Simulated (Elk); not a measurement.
Set up this calculation in Elk 11.2.3 (patched build), as the native input.

```
Task                : single point
Functional          : PBEsol
Potentials or basis : APW+lo converged
rgkmax              : 10
k mesh              : 10 × 10 × 10
Occupations         : fermi-dirac, width 0.05 eV
Spin                : no spin polarisation
tasks               : [0]
Muffin-tin radii    : In 2.6 bohr
gmaxvr              : 20
lmaxapw             : 10
lmaxo               : 10
nrmtscf             : 1.5
nxlo                : 2
lorbcnd             : yes
nempty              : 8
epspot              : 1e-06
epsengy             : 1e-05
maxscl              : 120
tforce              : yes
```

In:

```
CELL_PARAMETERS angstrom
-1.86975 1.85713 1.91387
1.83353 -1.91280 1.93333
1.85852 1.90157 -1.96954
ATOMIC_POSITIONS crystal
In 0.99990 0.99783 0.00147
```

The cell isn't the ideal one: cell strained at random at fixed volume.

The input as run:

elk.in

```
tasks
  0

xctype
  22

rgkmax
  10.0

gmaxvr
  20.0

lmaxapw
  10

lmaxo
  10

nrmtscf
  1.5

nxlo
  2

lorbcnd
  .true.

nempty
  8

epspot
  1e-06

epsengy
  1e-05

maxscl
  120

stype
  3

swidth
  0.001837466

tforce
  .true.

sppath
  './'

avec
  -3.53331731125 3.50946707783 3.61669202786
  3.46487898992 -3.61467002091 3.65345853934
  3.51209001769 3.59344272735 -3.72189497095

atoms
  1
  'In.in'
  1
  -0.0001030000 -0.0021710000 0.0014700000   0.000 0.000 0.000

ngridk
  10 10 10
```

In.in

```
 'In'                                       : spsymb
 'indium'                                   : spname
  -49.0000                                  : spzn
   209300.4102                              : spmass
  0.285714E-06    2.6000    54.7600    600    : rminsp, rmt, rmaxsp, nrmt
  16                                        : nstsp
   1   0   1   2.00000  T                   : nsp, lsp, ksp, occsp, spcore
   2   0   1   2.00000  T
   2   1   1   2.00000  T
   2   1   2   4.00000  T
   3   0   1   2.00000  T
   3   1   1   2.00000  T
   3   1   2   4.00000  T
   3   2   2   4.00000  T
   3   2   3   6.00000  T
   4   0   1   2.00000  T
   4   1   1   2.00000  F
   4   1   2   4.00000  F
   4   2   2   4.00000  F
   4   2   3   6.00000  F
   5   0   1   2.00000  F
   5   1   1   1.00000  F
   1                                        : apword
    0.1500   0  F                           : apwe0, apwdm, apwve
   0                                        : nlx
   5                                        : nlorb
   0   2                                    : lorbl, lorbord
    0.1500   0  F                           : lorbe0, lorbdm, lorbve
    0.1500   1  F
   1   2                                    : lorbl, lorbord
    0.1500   0  F                           : lorbe0, lorbdm, lorbve
    0.1500   1  F
   2   2                                    : lorbl, lorbord
    0.1500   0  F                           : lorbe0, lorbdm, lorbve
    0.1500   1  F
   1   2                                    : lorbl, lorbord
    0.1500   0  F                           : lorbe0, lorbdm, lorbve
   -2.7840   0  T
   2   2                                    : lorbl, lorbord
    0.1500   0  F                           : lorbe0, lorbdm, lorbve
   -0.6687   0  T
```

Potentials or basis: APW+lo converged.

The run is started by

```console
$ OMP_NUM_THREADS=2 elk
```

Results of the run:

The band gap on the k mesh is none (metal or under the smearing width) and the density of states at the Fermi level is 0.48 states/eV per cell.

Caveat: some core charge leaks from the spheres.

Run time: 3.3 min on 2 threads of Arm Neoverse V1, on a shared host, peak memory 0.19 GiB.
